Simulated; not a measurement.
Nb2CS2:

```
CELL_PARAMETERS angstrom
1.63700 0.94512 8.48833
-1.63700 0.94512 8.48833
0.00000 -1.89024 8.48833
ATOMIC_POSITIONS crystal
Nb 0.62600 0.62600 0.62600
Nb 0.37400 0.37400 0.37400
S 0.77000 0.77000 0.77000
S 0.23000 0.23000 0.23000
C 0.00000 0.00000 0.00000
```

* Program: an electronic-structure code
* Task: single point
* Functional: PBE
* Potentials or basis: built-in PAW
* Cutoff: 420 eV (not typed: the program's choice for these potentials)
* k mesh: 9 × 9 × 9
* Occupations: fermi-dirac, width 0.05 eV
* Spin: no spin polarisation

On this cell: pressure 17.3 GPa; largest force 3.469 eV/Å; band gap on the k mesh none (metal or under the smearing width).

The same run follows on a disturbed copy (atoms moved at random, drawn with an rms of 0.05 Å):

```
Nb S C
1.0
     1.63700    0.94512    8.48833
    -1.63700    0.94512    8.48833
     0.00000   -1.89024    8.48833
Nb S C
2 2 1
Direct
  0.62517 0.62226 0.62975
  0.36975 0.36188 0.38441
  0.77038 0.78544 0.75401
  0.22424 0.21185 0.25277
  0.00482 0.98877 0.00877
```

**Question.** What changes?

**Answer.** The energy (extrapolated to zero smearing) moves by +43.7 meV/atom; pressure 18.2 GPa; largest force 4.953 eV/Å; band gap on the k mesh none (metal or under the smearing width).

Forces on the atoms (eV/Å):
```
Nb   0.241 -0.397 -3.842
Nb  -0.024  0.485  4.929
S    0.231 -0.390  0.646
S   -0.059  0.299 -0.984
C   -0.389  0.003 -0.750
```

Stress tensor (GPa, compression positive):
```
13.88 -0.37  0.95
-0.37 12.67 -1.79
 0.95 -1.79 28.06
```

Caveats: so large a pressure means that the cell lies far from this level's equilibrium, or that cutoff or potentials fall short (some runs); forces of over 1 eV/Å show positions far from the minimum, so gaps and moduli don't describe the material at rest (some runs).

Time and hardware: of two timed runs behind this (PBE single point; inputs of 5 atoms), the shorter took 7.3 s of wall time and the longer 1.7 min, on 2 threads of Arm Neoverse N1. Launch command: `dft run input.yaml --threads 2 --pin off --max-ram 5120MiB --backend cpu --events-out ev --progress --plain --runs-dir out`. The hosts were shared, so the times are rough. The program was a development build.
